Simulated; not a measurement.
Stability checks on a candidate for ZrN

It was relaxed at this level from a cell as deposited in COD.

Method: DFT PBE, scalar-relativistic, plane waves, PAW. Cutoff 420 eV, Γ-centred 20×20×20 mesh (2-atom cell), Gaussian smearing of 0.10 eV, no spin polarisation.

```cif
data_structure
_symmetry_space_group_name_H-M 'Fm-3m'
_symmetry_Int_Tables_number 225
_cell_length_a 4.5947
_cell_length_b 4.5947
_cell_length_c 4.5947
_cell_angle_alpha 90.000
_cell_angle_beta 90.000
_cell_angle_gamma 90.000
_cell_volume 97.00
loop_
_atom_site_label
_atom_site_type_symbol
_atom_site_symmetry_multiplicity
_atom_site_Wyckoff_symbol
_atom_site_fract_x
_atom_site_fract_y
_atom_site_fract_z
_atom_site_occupancy
Zr1 Zr 4 a 0.00000 0.00000 0.00000 1
N1 N 4 b 0.50000 0.00000 0.00000 1
```

Energies over the elements count from the elements' standard structures at the same level (N₂ as a molecule), with no fitted energy shifts.

Question: These tests were run: energy against the elements; random kick, then relaxation without symmetry; phonons at Γ; elastic tensor. What do they show?

Answer:

```tsv
test	result
energy against the elements	−1.73 eV/atom
random kick, then relaxation without symmetry	returns
phonons at Γ	lowest optical mode 474 cm⁻¹
elastic tensor	least eigenvalue 121 GPa
```

It fails none of these tests. Competing phases weren't compared here. Phonons away from Γ weren't computed.

The kick test ran on a coarse mesh. The run for the phonons used a 20×20×20 k mesh and Fermi–Dirac smearing of 0.15 eV. The run for the elastic tensor used a 20×20×20 k mesh and Fermi–Dirac smearing of 0.15 eV.

Wall-clock times, where recorded: PBE single point (2 runs, 2 atoms), 0.92 to 2.2 s each; PBE cell relaxation (2 runs, 2 atoms), 4 to 28 s each; PBE phonon run, 73 s; PBE elastic-constant run (2 atoms), 2.8 min. They ran on one thread of AMD EPYC 7R43 (Zen 3). Launch command: `dft run input.yaml --threads 1 --pin off --max-ram 2560MiB --backend cpu --events-out ev --progress --plain --runs-dir out`. This isn't a like-for-like benchmark. The hosts were shared, and the program was a development build.
